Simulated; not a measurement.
# Structures of TiB: which is lowest?

Plane-wave DFT with scalar-relativistic PAW potentials, cutoff 420 eV, Γ-centred meshes chosen by cell and gap, Gaussian smearing with energies taken to zero width. Every cell was relaxed (cell and atoms) in a run of its own, within the symmetry of its start. Functional: PBE.

Relaxed structures (starts from databases or built by putting these elements on another compound's sites):
A. Fm-3m, 2 atoms in the computed cell, a = 4.531 Å; sites (symmetry × multiplicity) Ti m-3m × 4, B m-3m × 4; start: built
B. Pnma, 8 atoms in the computed cell, a = 6.114 Å, b = 3.052 Å, c = 4.568 Å; sites (symmetry × multiplicity) Ti .m. × 4, B .m. × 4; start: database

**Question.** Rank them by energy. Could pressure change the order?

**Answer.**
| structure | group | E − E(lowest) (meV/atom) | V (Å³/atom) | gap on mesh (eV) |
| --- | --- | --- | --- | --- |
| B | Pnma | 0.0 | 10.66 | 0.00 |
| A | Fm-3m | 517 | 11.63 | 0.00 |

B is lowest, 517 meV/atom under A. The lowest is also the densest of these, so pressure wouldn't bring one of the others in at first order. Other structures may lie lower than all of these, and vibrations aren't counted.

Of two timed runs behind this (PBE cell relaxation; inputs of 2 to 8 atoms), the shorter took 6.2 s of wall time and the longer 60 s, on 1 to 2 threads of AMD EPYC 7B13 (Zen 3) or Arm Neoverse V2. The hosts were shared, and the program was a development build.
